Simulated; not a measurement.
**From three elastic constants to directional properties of TiRu**

Theory: DFT LDA, scalar-relativistic, plane waves, PAW. Plane waves to 420 eV; Γ-centred k mesh 14×14×14; Fermi-Dirac smearing of 0.15 eV. No spin polarisation.

The cell, relaxed at this level:
Space group Pm-3m (No. 221). a = 3.021 Å, b = 3.021 Å, c = 3.021 Å, α = 90.00°, β = 90.00°, γ = 90.00°
```json
{"atom": "Ti", "site": "1b", "symmetry": "m-3m", "x": "0.5000", "y": "0.5000", "z": "0.5000"}
{"atom": "Ru", "site": "1a", "symmetry": "m-3m", "x": "0.0000", "y": "0.0000", "z": "0.0000"}
```

In a metal, frequencies and elastic constants depend on the k mesh and the smearing, soft modes and shear constants most.

With ions relaxed, on the cubic axes: C11 = 462.7, C12 = 140.2, C44 = 92.2 GPa. The density is 8.967 g/cm³.

Question: Is the crystal stable against strain, and how anisotropic is it?

Answer: Born's conditions hold: C11 + 2C12 = 743.1, C11 − C12 = 322.5 and C44 = 92.2 GPa are all positive. B = (C11 + 2C12)/3 = 247.7 GPa. The two shear moduli are C44 and C′ = (C11 − C12)/2 = 161.3 GPa, so Zener's ratio is A = C44/C′ = 0.57: the shear C44 is the soft one, as in NaCl, KCl, the halide perovskites and the bcc metals V, Nb, Cr and Mo. The Cauchy pressure C12 − C44 is 48.0 GPa; it would vanish for pair forces between atoms on inversion centres at zero pressure, and a positive value is usual with metallic or many-body binding.

Question: Give the sound speeds along the three symmetry directions.

Answer: The Christoffel equation gives ρv² for each branch:
```tsv
direction	branch	ρv²	GPa	v (m/s)
[100]	L	C11	462.7	7183
[100]	T (×2)	C44	92.2	3207
[110]	L	(C11 + C12 + 2C44)/2	393.7	6626
[110]	T, u ∥ [001]	C44	92.2	3207
[110]	T, u ∥ [1-10]	(C11 − C12)/2	161.3	4241
[111]	L	(C11 + 2C12 + 4C44)/3	370.7	6429
[111]	T (×2)	(C11 − C12 + C44)/3	138.2	3926
```

Question: How does Young's modulus depend on direction?

Answer: Inverting gives S11 = 2.516, S12 = -0.585, S44 = 10.844 TPa⁻¹. Along a unit vector (l, m, n), 1/E = S11 − 2(S11 − S12 − S44/2)(l²m² + m²n² + n²l²), where the last bracket is 0, 1/4 and 1/3 for [100], [110] and [111]: E = 398, 272 and 246 GPa. With A < 1 the cube edge is stiffest. For a film on (001), the biaxial modulus is C11 + C12 − 2C12²/C11 = 518 GPa and the normal strain is −2C12/C11 = -0.61 times the in-plane one.

Wall time of the runs: LDA phonon run, 94 s; LDA elastic-constant run (2 atoms), 1.9 min. They ran on one thread (processor not recorded). The times give a sense of scale, and aren't a controlled comparison. The program was a development build.
